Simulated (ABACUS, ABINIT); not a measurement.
Given: the input of a run of ABINIT 10.8.3 (patched build) on CSO. The cell comes from a database or a generator and needn't be the stable form of this composition.

Contents of run.abi:

```
# Pseudopotentials
pp_dirpath "./"
pseudos "S.upf, O.upf, C.upf"

# Structure
acell 3*1.0
rprim
     6.2247371159     3.5938536494     3.8238978106
    -6.2247371159     3.5938536494     3.8238978106
     0.0000000000    -7.1877072991     3.8238978106
ntypat 3
znucl 16 8 6
natom 3
typat 1 2 3
xcart
     0.0000000000    -0.0000000001     6.2062320334
     0.0000000000    -0.0000000002    11.3741037358
     0.0000000000    -0.0000000002     9.1510042657

# Plane-wave basis
ecut 1142.878222 eV

# k points
kptopt 1
ngkpt 7 7 7
nshiftk 1
shiftk 0.0 0.0 0.0

# Exchange and correlation
ixc -116133

# Bands and occupations
nband 12
occopt 3
tsmear 0.00183747

# SCF cycle
nstep 100
tolvrs 1.0e-10

# Output
iomode 3
prtwf 0
prteig 0
prtebands 0
prtden 1
prtvha 1
prtvclmb 1
prtpot 1
prtelf 1
```

Potentials or basis: PseudoDojo NC SR PBEsol v0.4.1 standard.

The run is started by

```sh
$ mpirun --bind-to none -np 4 abinit run.abi > log 2>&1
```

**Question.** What does the same run look like in ABACUS 3.10.1? Potentials or basis there: PseudoDojo NC SR 0.4.1 PBEsol standard, plane waves, cutoff 1143 eV.

**Answer.** As run (cutoffs and basis follow the program's own potentials, and thresholds, step limits or extra output files can differ):

INPUT

```
INPUT_PARAMETERS
suffix              CSO
calculation         scf
basis_type          pw
pseudo_dir          ./
symmetry            1
dft_functional      pbesol
ecutwfc             84
pseudo_rcut         7
nspin               1
nbands              12
ks_solver           dav
smearing_method     fd
smearing_sigma      0.00367493
scf_thr             1e-08
scf_nmax            100
mixing_type         broyden
mixing_beta         0.7
cal_force           1
cal_stress          1
kpar                4
```

The input STRU:

```
ATOMIC_SPECIES
S 32.0600 S.upf
O 15.9990 O.upf
C 12.0110 C.upf

LATTICE_CONSTANT
1.8897261246

LATTICE_VECTORS
3.2939890256 1.9017854506 2.0235195782
-3.2939890256 1.9017854506 2.0235195782
0.0000000000 -3.8035709013 2.0235195782

ATOMIC_POSITIONS
Direct

S
0.0
1
0.5410040000 0.5410040000 0.5410040000 1 1 1

O
0.0
1
0.9914930000 0.9914930000 0.9914930000 1 1 1

C
0.0
1
0.7977030000 0.7977030000 0.7977030000 1 1 1
```

KPT

```
K_POINTS
0
Gamma
7 7 7 0 0 0
```

Potentials or basis: PseudoDojo NC SR 0.4.1 PBEsol standard, plane waves.

Command:

```console
$ OMP_NUM_THREADS=1 mpirun -np 4 abacus > log
```

Both were run:

|  | ABINIT | ABACUS |
| --- | --- | --- |
| Pressure | -0.7 GPa | -0.7 GPa |
| Largest force | 1.051 eV/Å | 1.051 eV/Å |

Pressure is positive in compression.

Wall-clock times with 3 atoms in the input: PBEsol single point in ABINIT, 32 s on 4 MPI ranks of AMD EPYC 7R43 (Zen 3). The hosts were shared with other jobs.
